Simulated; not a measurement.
# NbC: equation of state

An exercise on one series of results from a longer session: the logs are not shown, and one member is left open.

Program: an electronic-structure code. Level of theory: DFT PBEsol, scalar-relativistic. These are calculated values, not measurements.

## The system as given

The structure is cubic, space group Fm-3m (No. 225). Conventional cell: a = 4.400 Å, b = 4.400 Å, c = 4.400 Å, α = 90.00°, β = 90.00°, γ = 90.00°. Nb (site symmetry m-3m) is surrounded by 6 C at 2.20 Å. C (site symmetry m-3m) has 6 Nb at 2.20 Å as nearest neighbours.

Coordinates:

```
Nb C
1.0
     0.00000    2.20000    2.20000
     2.20000    0.00000    2.20000
     2.20000    2.20000    0.00000
Nb C
1 1
Direct
  0.00000 0.00000 0.00000
  0.50000 0.50000 0.50000
```

The geometry is a database entry used as it stands. It may stem from high pressure or temperature, or be incomplete, so it serves as a test cell.

Atoms are numbered in the order of the input: Nb1, C2.

The first run:

File input.yaml:

```yaml
crystal:
  lattice:
    - [0.0, 2.1554714795, 2.1554714795]
    - [2.1554714795, 0.0, 2.1554714795]
    - [2.1554714795, 2.1554714795, 0.0]
  atoms:
    - { symbol: Nb, position: [0.0, 0.0, 0.0] }
    - { symbol: C, position: [0.5, 0.5, 0.5] }
kpoints:
  mp_grid: { grid: [14, 14, 14] }
scf:
  occupations: { method: fermi_dirac, width: 0.08 }
hamiltonian:
  xc: pbesol
  pseudopotentials: { kind: all_electron, lapw: { basis_error: 0.00025 } }
output:
  forces: true
  stress: true
  eigenvalues: true
```

The run is started by

```
dft run input.yaml --threads 1 --pin off --max-ram 3072MiB --backend cpu --events-out ev --progress --plain --runs-dir out
```

Steps of the session up to this table: Volume × 0.9405, LAPW; Volume × 0.9405, PAW; Volume × 0.9405, crystal datasets; Volume × 0.97, LAPW; Volume × 0.97, PAW; Volume × 1.03, LAPW; Volume × 1.03, PAW; Volume × 1.06, LAPW; Volume × 1.06, PAW; Volume × 1.06, crystal datasets.

One of the session's tables, all rows but one given; the rest of the session is left out.

```
          method  volume (Å³/atom)  pressure (GPa)
            LAPW            10.014           37.12
            LAPW            10.329           23.51
            LAPW            10.648           11.61
            LAPW            10.967            1.37
            LAPW            11.287           -7.43
             PAW            10.014           37.19
             PAW            10.329           23.58
             PAW            10.648           11.66
             PAW            10.967            1.42
             PAW            11.287           -7.40
crystal datasets            10.014               ?
crystal datasets            10.648           11.61
crystal datasets            11.287           -7.43
```

Estimate the missing values for crystal datasets, 10.014.

**Answer.** pressure (GPa): 37.13. In the column «pressure (GPa)» it lies between LAPW, 10.014 (37.12) and PAW, 10.014 (37.19).

To keep in mind: Warnings in the runs' records: gradients without spin orbit, crystal datasets made.

Cost: 13 timed runs behind this (inputs of 2 atoms) took 3.1 to 30 s of wall time each (median 10 s), on one thread of Arm Neoverse V2 or Intel Xeon Platinum 8488C (Sapphire Rapids). The hosts were shared, so the times are rough. The program was a development build.
